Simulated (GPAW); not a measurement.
The system is BW2.

```
CELL_PARAMETERS angstrom
-2.78400 2.78400 2.37200
2.78400 -2.78400 2.37200
2.78400 2.78400 -2.37200
ATOMIC_POSITIONS crystal
W 0.83080 0.66920 0.50000
W 0.33080 0.83080 0.16160
W 0.16920 0.33080 0.50000
W 0.66920 0.16920 0.83840
B 0.75000 0.75000 0.00000
B 0.25000 0.25000 0.00000
```

Program: GPAW 26.7.0. Alike in all runs: task band structure; no spin polarisation; cell as given; k mesh 5 × 5 × 5; cutoff (eV) 800; smearing fermi-dirac 0.05 eV.

Problem. Order these runs on this cell by their pressure, lowest first.
A. level BLYP; potentials or basis PAW data sets generated in the run's folder for this functional, pw; eigensolver davidson
B. level PBEsol; potentials or basis PAW data sets generated in the run's folder for this functional, pw
C. level LDA; potentials or basis the program's PAW data sets (release 1.2.1) made for this functional, pw
D. level revPBE; potentials or basis the program's PAW data sets (release 1.2.1) made for this functional, pw
E. level PBE; potentials or basis GPAW PAW data sets (gpaw-data 1.2.1), pw

Solution. C (-10.5 GPa), B (-3.9 GPa), E (4.3 GPa), D (7.6 GPa), A (13.8 GPa).

Wall time of the runs with 6 atoms in the input: BLYP band structure, 6 min; PBE band structure, 6.6 min; revPBE band structure, 6.7 min; PBEsol band structure, 6.7 min; LDA band structure, 6.8 min. They ran on one thread of Arm Neoverse V1. Each time covers all that its run computed. The hosts were shared, so the times are rough.
